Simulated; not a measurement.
# La3Tl (I4/mmm): a single-point run

Wanted: a converged single-point run for La3Tl (I4/mmm), and a check of what comes out. The structure is shown as the input types it.

Method: DFT PBE, scalar-relativistic, plane waves, PAW.

### 1 The structure to begin with

Symmetry: I4/mmm, No. 139, tetragonal system. The conventional cell has a = 4.980 Å, b = 4.980 Å, c = 10.510 Å, α = 90.00°, β = 90.00°, γ = 90.00°. Around La (site symmetry -4m2) lie 8 La at 3.52 to 3.62 Å and 4 Tl at 3.62 Å. Around La (site symmetry 4/mmm) lie 4 Tl at 3.52 Å and 8 La at 3.62 Å. Tl (site symmetry 4/mmm) has 12 La at 3.52 to 3.62 Å as nearest neighbours.

Structure file:

```cif
data_structure
_symmetry_space_group_name_H-M 'I4/mmm'
_symmetry_Int_Tables_number 139
_cell_length_a 4.9799
_cell_length_b 4.9799
_cell_length_c 10.5096
_cell_angle_alpha 90.000
_cell_angle_beta 90.000
_cell_angle_gamma 90.000
_cell_volume 260.63
loop_
_atom_site_label
_atom_site_type_symbol
_atom_site_symmetry_multiplicity
_atom_site_Wyckoff_symbol
_atom_site_fract_x
_atom_site_fract_y
_atom_site_fract_z
_atom_site_occupancy
La1 La 4 d 0.00000 0.50000 0.25000 1
La2 La 2 b 0.50000 0.50000 0.00000 1
Tl1 Tl 2 a 0.00000 0.00000 0.00000 1
```

### 2 The run

Input file input.yaml:

```yaml
crystal:
  lattice:
    - [-2.4899317247, 2.4899317247, 5.2548203532]
    - [2.4899317247, -2.4899317247, 5.2548203532]
    - [2.4899317247, 2.4899317247, -5.2548203532]
  atoms:
    - { symbol: La, position: [0.75, 0.25, 0.5] }
    - { symbol: La, position: [0.25, 0.75, 0.5] }
    - { symbol: La, position: [0.5, 0.5, 0.0] }
    - { symbol: Tl, position: [0.0, 0.0, 0.0] }
basis:
  ecutwfc: 420
  ecutrho_ratio: 1
kpoints:
  mp_grid: { grid: [8, 8, 8] }
hamiltonian:
  xc: pbe
scf:
  occupations: { method: gaussian, width: 0.05 }
  max_iter: 75
output:
  forces: true
  stress: true
```

On the command line:

```console
> dft run input.yaml --threads 4 --pin off --max-ram 6144MiB --backend cpu --events-out ev --progress --plain --runs-dir out
```

Q: Will this input give a usable result? If not, why, and what should change?

The run converged and reported no error, with warnings (cutoff below recommended). Its log warns: «basis.ecutrho_ratio = 1 (ecutrho = 420 eV) is below the records' recommended 1680 eV»

The suspect setting: basis.ecutrho_ratio is 1. The grid or cutoff for the density and potential is too coarse for the wavefunction basis: a density holds Fourier components up to twice the waves' wavevector.

The test: set basis.ecutrho_ratio to 4.

Of two timed runs behind this (inputs of 4 atoms), the shorter took 3.9 s of wall time and the longer 4.9 s, on 4 threads of Arm Neoverse V1. Among them: PBE single point, 3.9 s. The hosts were shared, so the times are rough. The program was a development build.
